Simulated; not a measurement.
MgSe (F-43m) from a database structure, relaxed with r2SCAN. The symmetry is F-43m (No. 216, cubic); conventional cell a = 5.947 Å, 26.29 Å³ an atom. Mg is surrounded by 4 Se at 2.58 Å; Se is surrounded by 4 Mg at 2.58 Å.

The axes x, y and z are those of this cell:
```
Mg Se
1.0
     0.00000    2.97354    2.97354
     2.97354    0.00000    2.97354
     2.97354    2.97354    0.00000
Mg Se
1 1
Direct
  0.00000 0.00000 0.00000
  0.25000 0.25000 0.25000
```

Unstrained: With PBE the gap is 2.647 eV and direct, at Γ. The r2SCAN gap is direct at Γ: 3.334 eV. The HSE06 gap is direct at Γ: 3.620 eV. Meshes: PBE 8×8×8, r2SCAN 8×8×8, HSE06 6×6×6. Strains are changes of length per length. After each strain the atoms were relaxed again with r2SCAN within the symmetry that the strain leaves, so tilts or polar shifts that break it weren't tested; points keep the names that they have in the unstrained zone. The values are computed, spin-unpolarised, and not measurements.

**Question.** Estimate what biaxial +2.4 % in x and y, z held does to the gap.

**Answer.** PBE: the gap goes from 2.647 to 2.403 eV (-0.244 eV); with r2SCAN the top three valence levels at Γ, degenerate before, become 1+2 from the top over 62 meV. r2SCAN: the gap goes from 3.334 to 3.072 eV (-0.262 eV). HSE06: the gap goes from 3.620 to 3.356 eV (-0.264 eV). The r2SCAN energy rises by 9.6 meV an atom.

**Question.** One strain changed the r2SCAN stress by xx +5.94, yy +5.94, zz +5.94 GPa (compression positive) and the gap by +0.442 eV (PBE), +0.462 eV (r2SCAN), +0.481 eV (HSE06). Which kind of strain was it, and roughly how large?

**Answer.** Isotropic -3.22 % on every length. The pattern of the stress gives the kind; the size needs the stiffness, so it is an estimate.

The runs are scalar-relativistic, without spin-orbit coupling.

The meshes of the hybrids are coarse, so their gaps aren't converged to the digits shown.

The splittings at Γ are without spin-orbit coupling, which regroups them where it is of like size or larger.

Wall-clock times with 2 atoms in the input: PBE single point (3 runs), 0.79 to 2.7 s each; r2SCAN single point (3 runs), 1.9 to 6.5 s each; HSE06 single point (3 runs), 21 to 57 s each. They ran on 4 threads of Arm Neoverse N1 or Arm Neoverse V2. Launch command of the longest: `dft run input.yaml --threads 4 --pin off --max-ram 3686MiB --backend cpu --events-out ev --progress --plain --runs-dir out`. This isn't a like-for-like benchmark. The hosts were shared, so the times are rough. The program was a development build.
